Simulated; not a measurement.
# Straining MoPd₂

Method: DFT PBE, scalar-relativistic, plane waves, PAW. Settings: 420 eV cutoff, 12×10×4 k-mesh, Gaussian smearing of 0.10 eV, no spin polarisation.

The relaxed crystal:

```yaml
crystal:
  lattice:
    - [2.76235, 0.00000, 0.00000]
    - [0.00000, 3.96928, 0.00000]
    - [0.00000, 0.00000, 8.27151]
  atoms:
    - { symbol: Mo, position: [0.00000, 0.00000, 0.00000] }
    - { symbol: Mo, position: [0.50000, 0.50000, 0.50000] }
    - { symbol: Pd, position: [0.50000, 0.50000, 0.83482] }
    - { symbol: Pd, position: [0.00000, 0.00000, 0.66518] }
    - { symbol: Pd, position: [0.00000, 0.00000, 0.33482] }
    - { symbol: Pd, position: [0.50000, 0.50000, 0.16518] }
```

Deformation: all cell vectors scaled alike, the atoms relaxed, all within the symmetry that the strain leaves. Energies are extrapolated to zero smearing. On this cell's mesh the reference holds a stress of up to 0.21 GPa.

```tsv
strain (%)	ΔE (meV/atom)	a (Å)	b (Å)	c (Å)
-4.5	228.2	2.638	3.791	7.899
-3.0	95.4	2.679	3.850	8.023
-1.5	22.5	2.721	3.910	8.147
+0.0	0.0	2.762	3.969	8.272
+1.5	19.6	2.804	4.029	8.396
+3.0	74.2	2.845	4.088	8.520
+4.5	157.6	2.887	4.148	8.644
```

Q: What stiffness (1/V) d²E/dε² at zero strain does a cubic fit over all points give?

A: A cubic fit gives (1/V) d²E/dε² = 2022 GPa at zero strain (nine times the bulk modulus at fixed shape).

Wall times with 6 atoms in the input, where recorded: PBE single point, 27 s; PBE relaxation (6 runs), 40 to 50 s each. They ran on one thread (processor not recorded). Each time covers all that its run computed. The program was a development build.
